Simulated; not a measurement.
# MnV: do energies and stresses tell the same story?

All numbers below come from DFT PBEsol, scalar-relativistic, plane waves, PAW.

Cutoff 420 eV; k points 14×14×14 on the computed 2-atom cell (Γ-centred); Gaussian smearing, width 0.10 eV; no spin polarisation.

Relaxed cell: Pm-3m, a = 2.837 Å, b = 2.837 Å, c = 2.837 Å, α = 90.00°, β = 90.00°, γ = 90.00°, 2 atoms in the primitive cell. Whether it is the stable form of this composition wasn't checked.

Energies at zero smearing and pressures from the stress tensor, at volumes with shape and atoms relaxed:
```
V (Å³/atom) E − E(first) (meV/atom) P (GPa)
     10.047                     0.00    44.09
     10.389                   -79.31    30.40
     10.732                  -131.48    18.68
     11.074                  -160.44     8.64
     11.417                  -169.52     0.04
     11.759                  -161.55    -7.33
     12.102                  -138.96   -13.63
     12.558                   -89.75   -20.62
```

Check P = −dE/dV between neighbouring volumes, and get the bulk modulus from the pressures alone.

With 1 eV/Å³ = 160.2 GPa:
| middle V (Å³/atom) | −ΔE/ΔV (GPa) | mean P (GPa) |
| --- | --- | --- |
| 10.218 | 37.101 | 37.247 |
| 10.561 | 24.404 | 24.543 |
| 10.903 | 13.546 | 13.662 |
| 11.246 | 4.249 | 4.341 |
| 11.588 | -3.731 | -3.645 |
| 11.931 | -10.565 | -10.480 |
| 12.330 | -17.267 | -17.126 |

The two differ by 0.15 GPa at most. The mean of two end pressures misses the average over a step by about ΔV² P″/12, up to 0.18 GPa here; with that taken off 0.03 GPa remains. The stress is the derivative of the free energy, not of the energy at zero smearing, and with free energies 0.00 GPa remains. Around V = 11.417 Å³/atom, the two neighbours give B = −V ΔP/ΔV = 11.417 × 15.97 / 0.685 = 266.2 GPa, against B0 = 264.7 GPa from the Birch–Murnaghan fit of the energies.

A ferromagnetic start lost its moments in a first run, so spin was left out; other magnetic orders weren't tried.

Wall-clock times with 2 atoms in the input, where recorded: PBEsol single point (8 runs), 2.7 to 24 s each on one thread; PBEsol cell relaxation, 3.1 s on 4 threads. They ran on Arm Neoverse V1. Launch command of the longest: `dft run input.yaml --threads 1 --pin off --max-ram 2560MiB --backend cpu --events-out ev --progress --plain --runs-dir out`. This isn't a like-for-like benchmark. The hosts were shared, and the program was a development build.
